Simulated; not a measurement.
Computed with an electronic-structure code, not measured. Plane-wave DFT: an element X is put into a periodic supercell of the crystal below and the atoms relax. X is one of the candidates, and is told by the neutral defect's formation energy over the elements (uncorrected), its moments where the run had spin, and its relaxed neighbours, eight at most.

```
cell
1.0
     2.7562    1.5913    4.8457
    -2.7562    1.5913    4.8457
     0.0000   -3.1826    4.8457
In O
4 6
Direct
  0.6426 0.6426 0.6426
  0.8574 0.8574 0.8574
  0.3574 0.3574 0.3574
  0.1426 0.1426 0.1426
  0.0459 0.7500 0.4541
  0.7500 0.4541 0.0459
  0.4541 0.0459 0.7500
  0.9541 0.2500 0.5459
  0.5459 0.9541 0.2500
  0.2500 0.5459 0.9541
```

- host atoms in supercell: 40
- functional: PBEsol
- wave cutoff: 420 eV
- k mesh: 2, 2, 2
- k shift: 0.5, 0.5, 0.5 mesh steps
- gaussian smearing: 0.02 eV
- start displacement: 0 angstrom
- electrons started on: no chosen atoms
- candidate elements: Ca, Sr, La, Gd, Yb, Lu
- found formation energy: -4.339 eV
- found moment change of cell: 7 muB
- found absolute moment of cell: 7.02 muB
- found largest move from host sites: 0.107 angstrom
- found added atom moment: 6.74 muB

```
supercell vector  supercell times a (host cell vectors)  supercell times b (host cell vectors)  supercell times c (host cell vectors)
               A                                     -1                                      1                                      1
               B                                      1                                     -1                                      1
               C                                      1                                      1                                     -1
```

| change element | change kind | change place a (host cell vectors) | change place b (host cell vectors) | change place c (host cell vectors) |
| --- | --- | --- | --- | --- |
| X | on In | 0.6426 | 0.6426 | 0.6426 |

```
found neighbour element  found neighbour distance (angstrom)
                      O                                2.203
                      O                                2.203
                      O                                2.203
                      O                                 2.36
                      O                                 2.36
                      O                                 2.36
```

Task: Which element is X?

Result: Gd.

Caveats: the atoms kept the symmetry of the start, so a distorted state could lie lower; the supercell is small.

Cost: 4 timed runs behind this (inputs of 10 to 40 atoms) needed 3.4 to 73 s of wall time each, on 8 threads of Arm Neoverse V2. Among them: PBEsol single point (40 atoms), 3.4 s; PBEsol cell relaxation (10 atoms), 11 s; PBEsol relaxation (40 atoms), 73 s. Launch command: `dft run input.yaml --threads 8 --pin off --max-ram 16384MiB --backend cpu --events-out ev --progress --plain --runs-dir out`. This isn't a like-for-like benchmark. The machines were shared with other jobs. The program was a development build.
